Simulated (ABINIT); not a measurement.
Runs of ABINIT 10.8.3 (patched build) on SnAs. Symmetry: Fm-3m, No. 225, cubic system. Conventional cell: a = 5.681 Å, b = 5.681 Å, c = 5.681 Å, α = 90.00°, β = 90.00°, γ = 90.00°. Sn (site symmetry m-3m) is surrounded by 6 As at 2.84 Å. Around As (site symmetry m-3m) lie 6 Sn at 2.84 Å. 

| task | level | potentials or basis | spin | k mesh | cutoff (eV) | dispersion computed by | fine-grid cutoff | gap on the mesh (eV) | pressure (GPa) |
| --- | --- | --- | --- | --- | --- | --- | --- | --- | --- |
| band structure | SOGGA | JTH PAW PBE v2.0 | SOC, no magnetisation | 8 × 8 × 8 | 599 | - | 1197.3 eV | none | (a) |
| single point | LDA | JTH PAW LDA v2.0 | off | 10 × 10 × 10 | 408 | - | 816.342 eV | none | - |
| band structure | PBEsol | JTH PAW PBE v2.0 | off | 8 × 8 × 8 | 599 | - | 1197.3 eV | none | 1.4 |
| single point | r2SCAN | JTH PAW PBE v2.0 | off | 10 × 10 × 10 | 707 | - | 1306.15 eV | none | 2.7 |

Alike in all rows: cell as given; smearing fermi-dirac 0.05 eV.

Problem. Fill in the values left out.

Solution. (a) 0.1.

Caveats: the PAW data sets were made with another functional, which shifts forces and pressure a little (some runs); spin-orbit coupling is left out, which moves the levels of the heavy elements (some runs).

A k mesh can miss the band edges, and rows without SOC leave out spin-orbit coupling on As, Sn.

A gap of «none» marks a metal or a gap under the smearing width.

Wall times with 2 atoms in the input: LDA single point, 28 s; PBEsol band structure, 2.7 min; r2SCAN single point, 3 min; SOGGA band structure with spin-orbit coupling, 13 min. They ran on one thread of Arm Neoverse V1. Launch command: `abinit run.abi > log 2>&1`. The times give a sense of scale, and aren't a controlled comparison. The hosts were shared with other jobs.
